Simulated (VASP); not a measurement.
# FeN (F-43m) in VASP: equation of state, part 2 of 2

VASP 6.6.1. Earlier steps stand in the parts before.

## 4. Equation of state, PBE, collinear spin, ferromagnetic start, 9.79 Å³/atom (volume scaled by 0.98)

Input file INCAR:

```
  ALGO = Normal
  EDIFF = 1E-7
  ENCUT = 520
  GGA = PE
  ISIF = 2
  ISMEAR = -1
  ISPIN = 2
  LASPH = T
  LCHARG = F
  LMAXMIX = 4
  LORBIT = 11
  LREAL = F
  LWAVE = F
  MAGMOM = 3 0
  NBANDS = 18
  NELM = 120
  PREC = Accurate
  SIGMA = 0.05
```

Input file KPOINTS:

```
k-points
0
Gamma
  11 11 11
```

Input file POSCAR:

```
FeN
1.0
    0.0000000000      2.1390465444      2.1390465444
    2.1390465444      0.0000000000      2.1390465444
    2.1390465444      2.1390465444      0.0000000000
Fe N
1 1
Direct
    0.0000000000      0.0000000000      0.0000000000
    0.7500000000      0.7500000000      0.7500000000
```

Potentials or basis: VASP PAW PBE potentials, release 64 (Fe, N).

On the command line:

```console
> cat potpaw_PBE.64/Fe/POTCAR potpaw_PBE.64/N/POTCAR > POTCAR
> mpirun -np 1 vasp_std > vasp.out
```

OUTCAR:

```text
EDIFF = 1E-7
   ENCUT = 520
   GGA = PE
   ISIF = 2
   ISMEAR = -1
   ISPIN = 2
   LASPH = T
   LORBIT = 11
   LREAL = F
   NELM = 120
   PREC = Accurate

 ion  position               nearest neighbor table
   1  0.000  0.000  0.000-   2 1.85   2 1.85   2 1.85   2 1.85
   2  0.750  0.750  0.750-   1 1.85   1 1.85   1 1.85   1 1.85

  LATTYP: Found a face centered cubic cell.
 ALAT       =     4.2780930888

  Lattice vectors:

 A1 = (   0.0000000000,   2.1390465444,   2.1390465444)
 A2 = (   2.1390465444,   0.0000000000,   2.1390465444)
 A3 = (   2.1390465444,   2.1390465444,   0.0000000000)

Analysis of symmetry for initial positions (statically):
=====================================================================
 Subroutine PRICEL returns:
 Original cell was already a primitive cell.

 Routine SETGRP: Setting up the symmetry group for a
 face centered cubic supercell.

 Subroutine GETGRP returns: Found 24 space group operations
 (whereof 24 operations were pure point group operations)
 out of a pool of 48 trial point group operations.

The static configuration has the point symmetry T_d .

Analysis of symmetry for dynamics (positions and initial velocities):
=====================================================================
 Subroutine PRICEL returns:
 Original cell was already a primitive cell.

 Routine SETGRP: Setting up the symmetry group for a
 face centered cubic supercell.

 Subroutine GETGRP returns: Found 24 space group operations
 (whereof 24 operations were pure point group operations)
 out of a pool of 48 trial point group operations.

The dynamic configuration has the point symmetry T_d .

Analysis of structural, dynamic, and magnetic symmetry:
=====================================================================
 Subroutine PRICEL returns:
 Original cell was already a primitive cell.

 Routine SETGRP: Setting up the symmetry group for a
 face centered cubic supercell.

 Subroutine GETGRP returns: Found 24 space group operations
[... 173 lines left out ...]
  ext. energy  EPLUGINS =         0.00000000
  ---------------------------------------------------
  free energy    TOTEN  =       -16.82658714 eV

  energy without entropy =      -16.81569785  energy(sigma->0) =      -16.82114250

 E-fermi :   5.6732     XC(G=0): -12.2446

 val. band max:        5.6728702105   @ k =  -0.3636   0.2727   0.0000
 cond. band min:       5.6883501375   @ k =  -0.2727   0.2727   0.0909
 fundamental gap:      0.0154799270
 Fermi energy:         5.6732187338

 spin component 1

 k-point     1 :       0.0000    0.0000    0.0000
  band No.  band energies     occupation
      1     -11.2090      1.00000
      2       0.1318      1.00000
      3       0.1318      1.00000
      4       0.1319      1.00000
      5       4.5308      1.00000
      6       4.5308      1.00000
[... 829 lines left out ...]
     17      33.9615      0.00000
     18      35.1709      0.00000

 [... further k-points ...]

 spin component 2

 k-point     1 :       0.0000    0.0000    0.0000
  band No.  band energies     occupation
      1     -11.2090      1.00000
      2       0.1318      1.00000
      3       0.1318      1.00000
      4       0.1318      1.00000
      5       4.5308      1.00000
      6       4.5308      1.00000
[... 829 lines left out ...]
     17      33.9615      0.00000
     18      35.1709      0.00000

 [... further k-points ...]

------------------------ aborting loop because EDIFF is reached ----------------------------------------

  FORCE on cell =-STRESS in cart. coord.  units (eV):
  Direction    XX          YY          ZZ          XY          YZ          ZX
  --------------------------------------------------------------------------------------
  -------------------------------------------------------------------------------------
  Total       -0.9712202     -0.9712202     -0.9712202      0.0000000      0.0000000      0.0000000
  in kB      -79.4945929    -79.4945929    -79.4945929      0.0000000      0.0000000      0.0000000
  external PRESSURE =     -79.4945929 kB  Pullay stress =       0.0000000 kB

 VOLUME and BASIS-vectors are now :
 -----------------------------------------------------------------------------
  energy-cutoff  :      520.00
  volume of cell :       19.57
      direct lattice vectors                 reciprocal lattice vectors
     0.000000000  2.139046544  2.139046544    -0.233749004  0.233749004  0.233749004
     2.139046544  0.000000000  2.139046544     0.233749004 -0.233749004  0.233749004
     2.139046544  2.139046544  0.000000000     0.233749004  0.233749004 -0.233749004

 POSITION                                       TOTAL-FORCE (eV/Angst)
 -----------------------------------------------------------------------------------
      0.00000      0.00000      0.00000         0.000000      0.000000      0.000000
      3.20857      3.20857      3.20857        -0.000000     -0.000000     -0.000000
 -----------------------------------------------------------------------------------
    total drift:                               -0.000001     -0.000001     -0.000001

  FREE ENERGIE OF THE ION-ELECTRON SYSTEM (eV)
  ---------------------------------------------------
  free  energy   TOTEN  =       -16.8265871443 eV

  energy  without entropy=      -16.8156978459  energy(sigma->0) =      -16.82114250

 total charge

# of ion       s       p       d       tot
------------------------------------------
    1        0.490   0.648   6.484   7.622
    2        1.266   2.427   0.000   3.693
--------------------------------------------------
tot          1.756   3.075   6.484  11.315

 magnetization (x)

# of ion       s       p       d       tot
------------------------------------------
    1       -0.000   0.000  -0.000  -0.000
    2        0.000  -0.000   0.000  -0.000
--------------------------------------------------
tot          0.000  -0.000  -0.000  -0.000
```

It took 27 s on 1 thread of Intel Xeon Platinum 8488C (Sapphire Rapids), shared host; peak memory 0.17 GiB.

Results:

* Free energy: -16.8266 eV
* Pressure: -7.9 GPa
* Band gap on the k mesh: none (metal or under the smearing width)
* Net moment: 0.00 μB per cell
* Valence electrons inside the program's atomic spheres: Fe 7.62; N 3.69

Caveat: the starting moments collapsed, and a magnetic state may lie lower.

## 5. Equation of state, PBE, collinear spin, ferromagnetic start, 10.19 Å³/atom (volume scaled by 1.02)

Input file INCAR:

```
SYSTEM = FeN
  ALGO = Normal
  EDIFF = 1E-7
  ENCUT = 520
  GGA = PE
  ISIF = 2
  ISMEAR = -1
  ISPIN = 2
  LASPH = .True.
  LCHARG = .False.
  LMAXMIX = 4
  LORBIT = 11
  LREAL = .False.
  LWAVE = .False.
  MAGMOM = 3 0
  NBANDS = 18
  NELM = 120
  PREC = Accurate
  SIGMA = 0.05
```

Input file KPOINTS:

```
k-points
0
Gamma
  11 11 11
  0 0 0
```

Input file POSCAR:

```
FeN
1.0
    0.0000000000      2.1677620050      2.1677620050
    2.1677620050      0.0000000000      2.1677620050
    2.1677620050      2.1677620050      0.0000000000
Fe N
1 1
Direct
    0.0000000000      0.0000000000      0.0000000000
    0.7500000000      0.7500000000      0.7500000000
```

On the command line:

```console
> cat potpaw_PBE.64/Fe/POTCAR potpaw_PBE.64/N/POTCAR > POTCAR
> mpirun -np 1 vasp_std > vasp.out
```

Run time: 34 s. Hardware: 1 thread of Intel Xeon Platinum 8488C (Sapphire Rapids), shared host; peak memory 0.16 GiB.

Results (log left out):

| Property | Result |
| --- | --- |
| Free energy | -16.7650 eV |
| Pressure | -16.5 GPa |
| Band gap on the k mesh | none (metal or under the smearing width) |
| Net moment | 0.00 μB per cell |
| Valence electrons inside the program's atomic spheres | Fe 7.50; N 3.67 |

Caveat: the starting moments collapsed, and a magnetic state may lie lower.

## 6. Equation of state, PBE, collinear spin, ferromagnetic start, 10.39 Å³/atom (volume scaled by 1.04)

Input file INCAR:

```
ALGO     = Normal         # electronic algorithm
EDIFF    = 1E-7           # SCF threshold, eV
ENCUT    = 520            # plane-wave cutoff, eV
GGA      = PE             # functional
ISIF     = 2              # what is computed and relaxed
ISMEAR   = -1             # smearing method
ISPIN    = 2              # spin polarisation
LASPH    = T              # aspherical terms in the spheres
LCHARG   = F              # write CHGCAR
LMAXMIX  = 4              # l up to which the mixer works
LORBIT   = 11             # projections on sites
LREAL    = F              # projectors in reciprocal space
LWAVE    = F              # write WAVECAR
MAGMOM   = 3 0            # initial moments
NBANDS   = 18             # bands
NELM     = 100            # most SCF steps
PREC     = Accurate       # precision mode
SIGMA    = 0.05           # smearing width, eV
```

Input file KPOINTS:

```
k-points
0
Gamma
  11 11 11
```

Input file POSCAR:

```
FeN
1.0
    0.0000000000      2.1818387761      2.1818387761
    2.1818387761      0.0000000000      2.1818387761
    2.1818387761      2.1818387761      0.0000000000
Fe N
1 1
Direct
    0.0000000000      0.0000000000      0.0000000000
    0.7500000000      0.7500000000      0.7500000000
```

Potentials or basis: VASP PAW PBE potentials, release 64 (Fe, N).

On the command line:

```console
> cat potpaw_PBE.64/Fe/POTCAR potpaw_PBE.64/N/POTCAR > POTCAR
> mpirun -np 1 vasp_std > vasp.out
```

Run time: 30 s. Hardware: 1 thread of Intel Xeon Platinum 8488C (Sapphire Rapids), shared host; peak memory 0.17 GiB.

The run converged. Its results:

```yaml
Free_energy: -16.7193 eV
Pressure: -20.2 GPa
Band_gap_on_the_k_mesh: none (metal or under the smearing width)
Net_moment: 0.00 μB per cell
Valence_electrons_inside_the_program's_atomic_spheres: Fe 7.45; N 3.65
```

Caveat: the starting moments collapsed, and a magnetic state may lie lower.

## 7. Equation of state, PBE, collinear spin, ferromagnetic start, 10.59 Å³/atom (volume scaled by 1.06)

Input file INCAR:

```
SYSTEM = FeN
ALGO     = Normal         ! electronic algorithm
EDIFF    = 1E-7           ! SCF threshold, eV
ENCUT    = 520            ! plane-wave cutoff, eV
GGA      = PE             ! functional
ISIF     = 2              ! what is computed and relaxed
ISMEAR   = -1             ! smearing method
ISPIN    = 2              ! spin polarisation
LASPH    = .TRUE.         ! aspherical terms in the spheres
LCHARG   = .FALSE.        ! write CHGCAR
LMAXMIX  = 4              ! l up to which the mixer works
LORBIT   = 11             ! projections on sites
LREAL    = .FALSE.        ! projectors in reciprocal space
LWAVE    = .FALSE.        ! write WAVECAR
MAGMOM   = 3 0            ! initial moments
NBANDS   = 18             ! bands
NELM     = 120            ! most SCF steps
PREC     = Accurate       ! precision mode
SIGMA    = 0.05           ! smearing width, eV
```

Input file KPOINTS:

```
k-points
0
G
  11 11 11
  0 0 0
```

Input file POSCAR:

```
FeN
1.0
    0.0000000000      2.1957362131      2.1957362131
    2.1957362131      0.0000000000      2.1957362131
    2.1957362131      2.1957362131      0.0000000000
Fe N
1 1
Direct
    0.0000000000      0.0000000000      0.0000000000
    0.7500000000      0.7500000000      0.7500000000
```

On the command line:

```console
> cat potpaw_PBE.64/Fe/POTCAR potpaw_PBE.64/N/POTCAR > POTCAR
> mpirun -np 1 vasp_std > vasp.out
```

Wall time 35 s (1 thread of Intel Xeon Platinum 8488C (Sapphire Rapids), shared host); peak memory 0.17 GiB.

The run converged. Its results:

| Property | Result |
| --- | --- |
| Free energy | -16.6651 eV |
| Pressure | -23.4 GPa |
| Band gap on the k mesh | none (metal or under the smearing width) |
| Net moment | 0.00 μB per cell |
| Valence electrons inside the program's atomic spheres | Fe 7.40; N 3.64 |

Caveat: the starting moments collapsed, and a magnetic state may lie lower.

## 8. Equation of state, PBE, collinear spin, ferromagnetic start

Potentials or basis: VASP PAW PBE potentials, release 64 (Fe, N).

No new run: the results of the series are fitted here.

Results:

* Equilibrium volume: 9.49 Å³/atom
* Bulk modulus: 272 GPa
* Pressure derivative of the bulk modulus: 4.5

Energy against volume, from the lowest point:
| volume (Å³/atom) | energy (meV/atom) |
| --- | --- |
| 9.388 | 0.06 |
| 9.588 | 0.00 |
| 9.787 | 6.69 |
| 9.987 | 19.40 |
| 10.187 | 37.47 |
| 10.386 | 60.33 |
| 10.586 | 87.43 |
